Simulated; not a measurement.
Method: DFT PBE, scalar-relativistic, plane waves, PAW. Cutoff 420 eV, Γ-centred meshes of about 0.25 Å⁻¹ or finer for metals and 0.3 Å⁻¹ for insulators (2π included), Gaussian smearing. No spin polarisation.

These are static total energies at zero pressure.

Compare these two cells of SnO₂, each relaxed at this level.

A.

```cif
data_structure
_symmetry_space_group_name_H-M 'R-3m:H'
_symmetry_Int_Tables_number 166
_cell_length_a 3.2335
_cell_length_b 3.2335
_cell_length_c 14.8227
_cell_angle_alpha 90.000
_cell_angle_beta 90.000
_cell_angle_gamma 120.000
_cell_volume 134.21
loop_
_atom_site_label
_atom_site_type_symbol
_atom_site_symmetry_multiplicity
_atom_site_Wyckoff_symbol
_atom_site_fract_x
_atom_site_fract_y
_atom_site_fract_z
_atom_site_occupancy
Sn1 Sn 3 a 0.00000 0.00000 0.00000 1
O1 O 6 c 0.33333 0.66667 0.93205 1
```

B.

```cif
data_structure
_symmetry_space_group_name_H-M 'P4_2/mnm'
_symmetry_Int_Tables_number 136
_cell_length_a 4.8273
_cell_length_b 4.8273
_cell_length_c 3.2380
_cell_angle_alpha 90.000
_cell_angle_beta 90.000
_cell_angle_gamma 90.000
_cell_volume 75.46
loop_
_atom_site_label
_atom_site_type_symbol
_atom_site_symmetry_multiplicity
_atom_site_Wyckoff_symbol
_atom_site_fract_x
_atom_site_fract_y
_atom_site_fract_z
_atom_site_occupancy
Sn1 Sn 2 a 0.50000 0.50000 0.50000 1
O1 O 4 g 0.19347 0.19347 0.50000 1
```

Question: Which form is favoured at zero pressure, and by what margin per atom?

Answer: B is lower, by 149 meV/atom. A has the cadmium chloride type, space group R-3m (No. 166), 14.9 Å³/atom and a gap of 2.03 eV on its mesh; B has the rutile type, space group P4_2/mnm (No. 136), 12.6 Å³/atom and a gap of 0.68 eV. In A, Sn is surrounded by 6 O at 2.12 Å; around O lie 3 Sn at 2.12 Å. In B, around Sn lie 6 O at 2.09 Å; O is surrounded by 3 Sn at 2.09 Å. Both come from trial cells of a structure search. B has the structure into which a cell as deposited in COD relaxes.

No dispersion correction is applied, so the spacing and binding between layers, chains or molecules are poorly described (R-3m), and this can change margins and order among such cells. Kohn–Sham gaps at this level usually fall short of measured ones. With atoms moved at random, B came back. A had no clear such test and can be a saddle point.

The preference for B agrees with cassiterite, the familiar rutile form of SnO₂. Both cells have octahedral Sn and three-coordinate O, with only slightly shorter bonds in B, so the margin doesn't come from a change in coordination number. The linkage differs: in A every octahedron shares edges all round within its layer, whereas in B edge sharing is confined to chains joined through corners. A therefore packs more Sn⁴⁺ neighbours at close range and sets oxide layers face to face, an arrangement better suited to more polarisable anions. This electrostatic cost probably contributes to the margin, alongside any missing interlayer attraction.

The less stable cell has the wider gap. The conduction-band edge of SnO₂ is largely Sn 5s with antibonding O character, and the three-dimensional network of B probably broadens that band and lowers its edge. Since B is also the denser cell, moderate compression should not favour A. The comparison doesn't rank rutile against other dense SnO₂ polymorphs.

Wall times, where recorded: PBE cell relaxation (4 runs, 3 to 6 atoms), 22 s to 3.3 min each on one thread; PBE phonon run, 6.2 min on 3 threads. They ran on Arm Neoverse V1. Launch command of the longest: `dft run input.yaml --threads 3 --pin off --max-ram 7680MiB --backend cpu --events-out ev --progress --plain --runs-dir out`. Each time covers all that its run computed. The hosts were shared with other jobs. The program was a development build.
